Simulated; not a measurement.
Relaxed bulk SiMo₃, space group Pm-3n (No. 223):

```cif
data_structure
_symmetry_space_group_name_H-M 'P 1'
_symmetry_Int_Tables_number 1
_cell_length_a 4.8616
_cell_length_b 4.8616
_cell_length_c 4.8616
_cell_angle_alpha 90.000
_cell_angle_beta 90.000
_cell_angle_gamma 90.000
_cell_volume 114.90
loop_
_atom_site_label
_atom_site_type_symbol
_atom_site_fract_x
_atom_site_fract_y
_atom_site_fract_z
_atom_site_occupancy
Si1 Si 0.00000 0.00000 0.00000 1
Si2 Si 0.50000 0.50000 0.50000 1
Mo1 Mo 0.25000 0.00000 0.50000 1
Mo2 Mo 0.50000 0.75000 0.00000 1
Mo3 Mo 0.75000 0.00000 0.50000 1
Mo4 Mo 0.50000 0.25000 0.00000 1
Mo5 Mo 0.00000 0.50000 0.75000 1
Mo6 Mo 0.00000 0.50000 0.25000 1
```

Method: DFT PBEsol, scalar-relativistic, plane waves, PAW. Cutoff 420 eV, k spacing 0.19 to 0.25 Å⁻¹, dipole correction; no spin polarisation.

Slabs with different planes and terminations (top/bottom plane) are cut from it in 1×1 cells and relaxed. Each holds whole formula units counted by Si and an excess Δn of Mo (negative: a deficit); ΔE is its energy over those formula units in the bulk and the excess in the standard state of Mo. The formation energy of SiMo₃ is -1.491 eV a formula unit (uncorrected), so Δμ(Mo) runs from -0.497 eV to 0 if no other compound intervenes.

| slab | A (Å²) | Δn(Mo) | ΔE (eV) |
| --- | --- | --- | --- |
| (100) Mo/Mo, Si6Mo19 | 23.64 | +1.00 | 9.764 |
| (110) Mo/Mo, Si8Mo24 | 33.42 | 0 | 13.882 |
| (111) Mo/Mo, Si7Mo24 | 40.94 | +3.00 | 17.396 |
| (100) SiMo2/Mo, Si6Mo18 | 23.64 | 0 | 8.752 |

(1) Work out each slab's surface energy at the Mo-rich and Mo-poor ends.

(2) Does the lowest surface change with the conditions?

Only the planes named were cut, so another facet can lie lower still. Reconstructions in larger cells weren't sought.

Answers

(1) γ = [ΔE − Δn·Δμ(Mo)]/(2A) × 16.02 J/m² per eV/Å², the mean of both faces:

| slab | Mo-rich (J/m²) | Mo-poor (J/m²) |
| --- | --- | --- |
| (100) Mo/Mo, Si6Mo19 | 3.31 | 3.48 |
| (110) Mo/Mo, Si8Mo24 | 3.33 | 3.33 |
| (111) Mo/Mo, Si7Mo24 | 3.40 | 3.70 |
| (100) SiMo2/Mo, Si6Mo18 | 2.97 | 2.97 |

(2) No: among these slabs (100) SiMo2/Mo, Si6Mo18 is lowest at both ends, and since each γ is a straight line in Δμ, throughout the range.

The lowest value, 2.97 J/m², averages two unlike faces. The (100) Mo/Mo slab puts the bare Mo face at 3.31 to 3.48 J/m², so, if the two faces of a slab don't interact, the SiMo2 face must lie below 2.97 J/m² throughout the range. A slab with SiMo2 on both sides should therefore beat every slab listed, and its advantage over the Mo face should grow towards Mo-poor conditions.

The structure suggests why. The SiMo2 plane is the denser one and keeps intact the Mo chains that run within it, whereas the Mo plane is sparse and exposes the ends of chains running into the slab. Its atoms probably lose more of the strong d–d bonding that makes all these surfaces costly, as is usual for refractory metals. Silicon in the outer layer may also help, since it has no d bonds to lose.

Mo₅Si₃, a known neighbouring phase, should cut off the Mo-poor end, but a narrower range leaves the order of the two (100) faces unchanged.

Time and hardware: 14 of the runs behind this needed 0.53 s to 13 min of wall time each (median 91 s), on 1 to 4 threads of various Arm Neoverse and Intel Xeon processors (where recorded). Among them: PBEsol cell relaxation (8 atoms), 53 s on 2 threads; PBEsol single point (7 runs, 8 to 32 atoms), 2.1 s to 2.2 min each on 2 to 4 threads; PBEsol relaxation (4 runs, 24 to 32 atoms), 8.2 to 13 min each on 2 to 4 threads. Launch command of the longest: `dft run input.yaml --threads 4 --pin off --max-ram 10240MiB --backend cpu --events-out ev --progress --plain --runs-dir out`. The times give a sense of scale, and aren't a controlled comparison. Some hosts were shared, so the times are rough. The program was a development build.
